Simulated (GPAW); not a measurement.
CsBr in GPAW: convergence with plane-wave cutoff (eV)

Crystal: CsBr.

```
CELL_PARAMETERS angstrom
0.00000 3.66104 3.66104
3.66104 0.00000 3.66104
3.66104 3.66104 0.00000
ATOMIC_POSITIONS crystal
Cs 0.00000 0.00000 0.00000
Br 0.50000 0.50000 0.50000
```

The cell comes from a database or a generator and needn't be the stable form of this composition.

- Program: GPAW 26.7.0
- Task: convergence study
- Functional: r2SCAN
- Potentials or basis: GPAW PAW data sets (gpaw-data 1.2.1)
- Cutoff: 200 eV
- Basis: pw
- k mesh: 6 × 6 × 6
- Occupations: fermi-dirac, width 0.05 eV
- Spin: no spin polarisation

These are the settings of the first run; the series varies plane-wave cutoff (eV), with any setting tied to it.

Hardware: 1 thread of Arm Neoverse V2, on a shared host.

```
plane-wave cutoff (eV)  energy less the tightest run, at zero smearing (meV/atom)  pressure (GPa)  gap on the mesh (eV)  SCF cycles  CPU time (s)  peak memory (GiB)
                   200                                                      59.18           -0.35                 4.909          11            12               0.22
                   250                                                      20.74           -0.23                 4.902          11            11               0.22
                   300                                                       8.27           -0.07                 4.898          11            19               0.23
                   350                                                       4.98           -0.01                 4.899          11            22               0.24
                   400                                                       4.16           -0.01                 4.897          11            23               0.24
                   500                                                       2.41           -0.01                 4.896          11            34               0.26
                   600                                                       1.59           -0.01                 4.897          11            48               0.28
                   800                                                       0.75           -0.01                 4.898          11            81               0.33
                  1000                                                       0.00            0.00                 4.898          11           100               0.38
```

Against the tightest run, the energy stays within 1 meV/atom from 800 on; the pressure stays within 0.1 GPa from 300 on; the gap on the mesh stays within 0.01 eV from 250 on. The tightest run that finished is the yardstick and may itself not be fully converged.

Caveat, for the tightest run too: the PAW data sets were made with another functional, which shifts forces and pressure a little; spin-orbit coupling is left out, which moves the levels of the heavy elements.
